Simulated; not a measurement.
# LuSi2Rh2 (I4/mmm): a series of runs, part 2 of 2

The steps go on from the part before.

### Step 5. Single point, PBE

input.yaml reads:

```yaml
crystal:
  lattice:
    - [-2.0025, 2.0025, 4.915]
    - [2.0025, -2.0025, 4.915]
    - [2.0025, 2.0025, -4.915]
  atoms:
    - { symbol: Lu, position: [0.0, 0.0, 0.0] }
    - { symbol: Rh, position: [0.25, 0.75, 0.5] }
    - { symbol: Rh, position: [0.75, 0.25, 0.5] }
    - { symbol: Si, position: [0.638, 0.638, 0.0] }
    - { symbol: Si, position: [0.362, 0.362, 0.0] }
hamiltonian:
  xc: pbe
  pseudopotentials: { kind: paw }
kpoints:
  mp_grid: { grid: [9, 9, 9] }
scf:
  occupations: { method: gaussian, width: 0.013 }
output:
  forces: true
  stress: true
  eigenvalues: true
  write_density: true
  write_potential: true
  elf: true
  volumetric_format: npy
```

Potentials or basis: built-in PAW.

Started as:

```
> dft run input.yaml --threads 2 --pin off --max-ram 5632MiB --backend cpu --events-out ev --progress --plain --runs-dir out
```

The program printed:

```text
Warning: RAYON_NUM_THREADS=2 ignored (pool sized by the plan → 2); use --threads N
Engine: dft, x86_64-unknown-linux-gnu
Pseudopotentials: kind: paw
Pseudopotential: Lu, paw, valence charge 25, recommended cutoff 420 eV (normal), Lu.paw
Pseudopotential: Rh, paw, valence charge 17, recommended cutoff 420 eV (normal), Rh.paw
Pseudopotential: Si, paw, valence charge 4, recommended cutoff 420 eV (normal), Si.paw
Functional definition: PBE
  parameter kappa = 0.804
  parameter beta = 0.06672455060314922
  exchange = pbe_x(kappa = kappa, mu = beta*pi^2/3)
  correlation = pbe_c(beta = beta)
Crystal: 5 atoms, lattice volume = 78.837 Å³
Basis set: ecut = 420 eV, 1533 PW (Γ), exchange–correlation on 80×80×80 points (8 copies of the dense FFT grid, shifted against one another)
Bands: 41, of which v1, the nominal top of the filled ones, is band 34 counted from 1 (33 counted from 0)
Symmetry: 16 space group operations
Space group: I4/mmm (ITA 139), of the structure as read, at distance tolerance 4.3e-5 Å
k-points: 75 of 729
Non-local potential: Lu, projectors of the file, l = 0: 3, l = 1: 2, l = 2: 2, l = 3: 3
Non-local potential: Rh, projectors of the file, l = 0: 3, l = 1: 2, l = 2: 2, l = 3: 1
Non-local potential: Si, projectors of the file, l = 0: 2, l = 1: 2, l = 2: 2
PAW form: soft (Blöchl's): semilocal exchange-correlation on the pseudo side does not see the compensation charge
PAW one-centre angular grid: Lu, 590 points (default); XC on 64 Gauss nodes
PAW one-centre angular grid: Rh, 590 points (default); XC on 64 Gauss nodes
PAW one-centre angular grid: Si, 110 points (default); XC on 64 Gauss nodes
Initial density: superposition of atomic densities (neutral atoms: chi_scale 0, normalization atom), corrected by the library's trained network
Initial wavefunctions: pseudopotential atomic-orbital guess
Functional: x = pbe(κ = 0.804, μ = 0.2195149727645171), c = pbe(β = 0.06672455060314922)
SCF iter   1: F=—  HF=-28814.521138 eV  |F-HF|=—  |Δ(HF+E_count)|=         —  Δρ=3.61e-3  dr2=1.56e-2  ethr=1.77e-3  ⟨swp⟩=7.3  Hψ=14984  notcnv=0
preconditioner: auto → Resta (q_TF=auto, 2.655 Å⁻¹)  ε∞=8.7  [insulator: Δε(μ)=0.015 eV  Ē_g=10.541 eV  σ=0.013 eV  W_gap=0.58  n_scr=32 (ndim 8)  ℏωp=29.3 eV  f_vac=0.000  D(μ)=1.70/eV (n_scr^D=10)  ε∞_Penn≈8.7]
SCF iter   2: F=—  HF=-28814.515650 eV  |F-HF|=—  |Δ(HF+E_count)|=   5.49e-3  Δρ=1.93e-3  dr2=5.74e-3  ethr=2.32e-5  ⟨swp⟩=3.2  Hψ=7205  notcnv=0  defer=167
SCF iter   3: F=—  HF=-28814.514851 eV  |F-HF|=—  |Δ(HF+E_count)|=   7.98e-4  Δρ=6.98e-4  dr2=2.38e-4  ethr=8.57e-6  ⟨swp⟩=3.8  Hψ=5305  notcnv=0  defer=169
SCF iter   4: F=—  HF=-28814.514577 eV  |F-HF|=—  |Δ(HF+E_count)|=   2.75e-4  Δρ=3.93e-4  dr2=9.11e-5  ethr=3.55e-7  ⟨swp⟩=3.0  Hψ=7279  notcnv=0  defer=169
SCF iter   5: F=—  HF=-28814.514540 eV  |F-HF|=—  |Δ(HF+E_count)|=   3.69e-5  Δρ=1.44e-4  dr2=2.44e-5  ethr=1.36e-7  ⟨swp⟩=2.2  Hψ=5450  notcnv=0  defer=169
SCF iter   6: F=—  HF=-28814.514536 eV  |F-HF|=—  |Δ(HF+E_count)|=   3.77e-6  Δρ=4.28e-5  dr2=1.35e-6  ethr=3.64e-8  ⟨swp⟩=2.2  Hψ=4624  notcnv=0  defer=169
SCF iter   7: F=-28814.514536 eV  HF=-28814.514536 eV  |F-HF|=1.38e-8  |Δ(HF+E_count)|=   8.81e-8  Δρ=1.14e-5  dr2=7.58e-8  ethr=1.49e-10  ⟨swp⟩=16.2  Hψ=33884  notcnv=0
SCF 1 converged in 7 iterations: F = -28814.514536 eV  dr2 = 7.58e-8
SCF converged after 7 iterations
Free energy (F): -28814.514536 eV
Harris-Foulkes:  -28814.514536 eV  (|F-HF|=1.38e-8)
Internal energy: -28814.514365 eV  (E = F + TS)
E sigma→0 (E₀):  -28814.514451 eV
Entropy (-TS):   -0.000170 eV (-0.034 meV/atom)
Fermi energy:    17.145675 eV
--- Per-component energies (eV) ---
  E_band       = -215.512565
  E_kinetic    = 1664.224489
  E_local      = -11079.221526  (includes V_loc(G=0)·N_el)
  E_nonlocal   = 1334.644741
  E_hartree    = 4489.617749
  E_xc         = -780.674623
  E_vxc        = -920.086420  (∫ρ·V_xc dr)
  E_paw        = -15573.637139  (= ΣΔE_a)
  E_vpaw       = -194.324142  (= ΣTr[D̂ρ^β])
  E_aug_tail   = 0.001827  (compensation charges beyond the density's cutoff)
  E_ewald      = -8869.469882
  E_smearing   = -0.000170  (= −TS)
  E_closure    = 0.000000  (closes the sum)
  Σ components = -28814.514536   (vs F -28814.514536, Δ=0.00e0)
--- Forces (eV/Å), atoms counted from 1 ---
  atom   1  Lu     0.00000000     0.00000000     0.00000000
  atom   2  Rh     0.00000000    -0.00000000     0.00000000
  atom   3  Rh     0.00000000    -0.00000000     0.00000000
  atom   4  Si     0.00000000    -0.00000000    -3.41474376
  atom   5  Si    -0.00000000     0.00000000     3.41474376
  max |Σ_I F_I| component: 1.78e-15 eV/Å
--- Stress (GPa, compression-positive) ---
       13.344652      -0.000000      -0.000000
       -0.000000      13.344652      -0.000000
        0.000000       0.000000       9.032958
  P = ⅓ Tr σ = 11.9074 GPa (119.074 kbar)
--- Band table (eV; the first three rows and the last of 75) ---
  k-point 0: bands = ["-62.1335", "-62.0923", "-39.3103", "-30.2688", "-30.2688", "-30.0441", "-30.0441", "-29.9340", "-29.8811", "-10.0035", "-9.9665", "-9.9665", "5.6829", "8.2520", "10.3518", "11.4489", "11.5547", "11.5547", "11.9034", "11.9237", "11.9237", "11.9364", "11.9392", "12.0937", "12.0937", "13.3811", "13.9358", "13.9358", "14.6999", "15.0753", "15.5606", "15.8712", "15.8712", "16.6386", "16.7944", "20.0719", "20.0719", "20.2939", "20.4037", "21.5602", "22.5223"]
  k-point 1: bands = ["-62.1310", "-62.0947", "-39.3100", "-30.2726", "-30.2403", "-30.0745", "-30.0414", "-29.9307", "-29.8840", "-10.0024", "-9.9740", "-9.9726", "5.9259", "8.3698", "10.5652", "11.2855", "11.6786", "11.6803", "11.9037", "11.9238", "11.9253", "11.9271", "11.9424", "12.0709", "12.1229", "12.8663", "13.6839", "14.4924", "14.5053", "14.8260", "15.0704", "15.5588", "15.7494", "16.6631", "17.1256", "18.5162", "20.5031", "20.5180", "21.1322", "21.9180", "22.4090"]
  k-point 2: bands = ["-62.1249", "-62.1007", "-39.3094", "-30.2822", "-30.1674", "-30.1511", "-30.0347", "-29.9224", "-29.8915", "-9.9997", "-9.9918", "-9.9882", "6.5722", "8.6644", "10.6367", "11.3716", "11.8780", "11.8840", "11.8992", "11.9103", "11.9291", "11.9333", "11.9481", "12.2140", "12.3297", "12.4322", "12.5589", "14.1805", "14.3224", "14.6205", "15.0116", "15.2535", "15.3845", "16.3821", "17.4106", "17.6835", "20.8132", "21.3520", "21.4352", "21.4480", "22.2429"]
  k-point 74: bands = ["-62.1322", "-62.0935", "-39.3103", "-30.2628", "-30.2622", "-30.0515", "-30.0509", "-29.9317", "-29.8825", "-10.0113", "-9.9730", "-9.9647", "6.8331", "7.2316", "10.1882", "11.4429", "11.6215", "11.7517", "11.8543", "11.9093", "11.9114", "11.9317", "11.9323", "11.9339", "12.0016", "12.8203", "13.3837", "13.5839", "13.9541", "14.9452", "15.7121", "15.7789", "17.1553", "17.8470", "18.7479", "19.8575", "20.2953", "20.5601", "20.7405", "20.9317", "22.1845"]
```

rho_z.tsv:

```text
# z_ang	rho[e/angstrom^3]
# format = dft-planar-average/11
# lattice	-2.002500000	2.002500000	4.915000000
# lattice	2.002500000	-2.002500000	4.915000000
# lattice	2.002500000	2.002500000	-4.915000000
# sites	5
# site	71	0.000000000	0.000000000	0.000000000
# site	45	2.002500000	-0.000000000	2.457500000
# site	45	-0.000000000	2.002500000	2.457500000
# site	14	0.000000000	0.000000000	6.271540000
# site	14	0.000000000	0.000000000	3.558460000
0.000000	1.205928e0
0.141812	1.180694e0
0.283625	1.109789e0
0.425437	1.006091e0
0.567250	8.866323e-1
0.709062	7.679733e-1
[... 32 lines left out ...]
5.388873	1.109789e0
5.530686	1.180694e0
```

Wall time 5.5 s (2 threads of Intel Xeon 6975P-C (Granite Rapids), shared host); peak memory 0.54 GiB.

What came out:

| Property | Result |
| --- | --- |
| Free energy | -28814.5145 eV |
| Pressure | 11.9 GPa |
| Largest force | 3.415 eV/Å |
| Band gap on the k mesh | none (metal or under the smearing width) |

Forces on the atoms (eV/Å):
```
Lu   0.000  0.000  0.000
Rh   0.000  0.000  0.000
Rh   0.000  0.000  0.000
Si   0.000  0.000 -3.415
Si   0.000  0.000  3.415
```

Stress tensor (GPa, compression positive):
```
13.34  0.00  0.00
 0.00 13.34  0.00
 0.00  0.00  9.03
```

Caveat: forces of over 1 eV/Å show positions far from the minimum, so gaps and moduli don't describe the material at rest. The run has no spin-orbit coupling, so splittings on Lu are missing.

### Step 6. Single point, PBE

input.yaml: that of step 5 with these lines changed.

```diff
@@ -17,3 +17,3 @@
 scf:
-  occupations: { method: gaussian, width: 0.013 }
+  occupations: { method: gaussian, width: 0.014 }
 output:
@@ -22,5 +22 @@
   eigenvalues: true
-  write_density: true
-  write_potential: true
-  elf: true
-  volumetric_format: npy
```

Potentials or basis: built-in PAW.

Started as:

```
> dft run input.yaml --threads 2 --pin off --max-ram 5632MiB --backend cpu --events-out ev --progress --plain --runs-dir out
```

It took 3.6 s on 2 threads of Intel Xeon 6975P-C (Granite Rapids), shared host; peak memory 0.5 GiB.

It converged, with:

```
Free energy            : -28814.5145 eV
Pressure               : 11.9 GPa
Largest force          : 3.415 eV/Å
Band gap on the k mesh : none (metal or under the smearing width)
```

Forces in eV/Å, atoms in the order of the input:
```
Lu   0.000  0.000  0.000
Rh   0.000  0.000  0.000
Rh   0.000  0.000  0.000
Si   0.000  0.000 -3.415
Si   0.000  0.000  3.415
```

Stress tensor (GPa, compression positive):
```
13.35  0.00  0.00
 0.00 13.35  0.00
 0.00  0.00  9.03
```

Levels at points of the mesh, in eV from the Fermi level:
| k point | band 30 | band 31 | band 32 | band 33 | band 34 | band 35 | band 36 | band 37 | band 38 | band 39 |
| --- | --- | --- | --- | --- | --- | --- | --- | --- | --- | --- |
| (0.00, 0.00, 0.00) | -2.07 | -1.59 | -1.27 | -1.27 | -0.51 | -0.35 | 2.93 | 2.93 | 3.15 | 3.26 |

Caveat: forces of over 1 eV/Å show positions far from the minimum, so gaps and moduli don't describe the material at rest. The run has no spin-orbit coupling, so splittings on Lu are missing.

### Step 7. The runs side by side

| task | level | cell | smearing | gap on the mesh (eV) | pressure (GPa) | relaxed volume (Å³/atom) | largest force (eV/Å) |
| --- | --- | --- | --- | --- | --- | --- | --- |
| relaxation of cell and atoms | revPBE | relaxed | fermi-dirac 0.05 eV | - | 0.0 | 16.33 | - |
| relaxation of cell and atoms | BLYP | relaxed | fermi-dirac 0.05 eV | - | 0.0 | 16.79 | - |
| single point | PBE | as given | gaussian 0.012 eV | none | 11.9 | - | 3.41 |
| single point | PBE | as given | gaussian 0.013 eV | none | 11.9 | - | 3.41 |
| single point | PBE | as given | gaussian 0.014 eV | none | 11.9 | - | 3.41 |

Alike in all rows: potentials or basis built-in PAW; no spin polarisation; k mesh 9 × 9 × 9; cutoff (eV) 420.

Every run on the cell as given and a fine mesh finds a metal.

Caveats: forces of over 1 eV/Å show positions far from the minimum, so gaps and moduli don't describe the material at rest (some runs); the plane-wave basis is chosen anew once the cell has moved, so the energies of steps on either side of that aren't comparable (some runs); the PAW data sets come from PBE, with cores solved anew for the run's functional, which leaves a small shift of forces and pressure (some runs).

Absolute energies hang on the potentials; compare differences alone.
